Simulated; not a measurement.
# How the field gradients follow the size of the cell in LiInSi2O6

Reference cell: an entry of the Crystallography Open Database (COD), its atoms then relaxed with PBE in this cell.

```cif
data_LiInSi2O6
_symmetry_space_group_name_H-M 'C2/c'
_symmetry_Int_Tables_number 15
_cell_length_a 9.8070
_cell_length_b 9.0550
_cell_length_c 5.3830
_cell_angle_alpha 90.000
_cell_angle_beta 110.490
_cell_angle_gamma 90.000
loop_
_atom_site_label
_atom_site_type_symbol
_atom_site_symmetry_multiplicity
_atom_site_Wyckoff_symbol
_atom_site_fract_x
_atom_site_fract_y
_atom_site_fract_z
Li Li 4 e 0.5000 0.7426 0.7500
In In 4 e 0.5000 0.3906 0.7500
Si Si 8 f 0.3031 0.0848 0.7799
O9 O 8 f 0.1233 0.0836 0.6651
O13 O 8 f 0.3732 0.2441 0.8776
O17 O 8 f 0.3561 0.0260 0.5386
```

One atom of each set is listed; the run and its k-mesh use a cell of 20 atoms with edges of 6.67, 6.67, 5.38 Å.

Computed with an electronic-structure code: DFT, PBE, plane waves and PAW, scalar-relativistic, 420 eV cutoff, Γ-centred 4×4×4 k-points, Fermi–Dirac smearing 0.02 eV.

The cell is scaled uniformly, and the ions relax again at each size. Five of the sites with a gradient are followed.

Q: How do the gradients (10²¹ V/m²) respond?

A: 

```
V/V₀   Li V_zz (η)   In V_zz (η)   Si V_zz (η)   O9 V_zz (η)  O13 V_zz (η)
0.95  -0.30 (0.23)  -4.57 (0.20)  -2.56 (0.33)  -5.47 (0.77)   6.59 (0.41)
0.97  -0.29 (0.24)  -4.14 (0.28)  -2.58 (0.40)  -5.54 (0.78)   6.81 (0.39)
0.98  -0.28 (0.23)  -3.98 (0.33)  -2.59 (0.43)  -5.60 (0.78)   6.92 (0.38)
0.99  -0.28 (0.22)  -3.76 (0.38)  -2.60 (0.46)  -5.62 (0.79)   7.03 (0.37)
1.00  -0.27 (0.21)  -3.60 (0.41)  -2.61 (0.48)  -5.65 (0.79)   7.13 (0.36)
```

Logarithmic slopes d ln|V_zz|/d ln V over the series: Li -2.1, In -4.6, Si 0.4, O9 0.7, O13 1.6. Point charges on a uniformly scaled lattice would give −1; atoms that shift within the cell as it changes, and charge that moves in the bonds, make the difference.

At this cell the principal stresses reach 5 GPa in size with PBE, which can matter for small gradients. Without spin–orbit coupling (the program notes it for In) the gradients can shift by some per cent, and by up to a factor of two, as the program warns. With these PAW files V_zz is typically within 2 to 3 % of all-electron values, but misses above 10 % occur on Li.

Timing: 5 timed runs behind this (inputs of 20 atoms) needed 40 to 88 s of wall time each (median 45 s), on 4 threads of Intel Xeon Platinum 8259CL (Skylake/Cascade Lake). Launch command: `dft run input.yaml --threads 4 --pin off --max-ram 8192MiB --backend cpu --events-out ev --progress --plain --runs-dir out`. The hosts were shared with other jobs. The program was a development build.
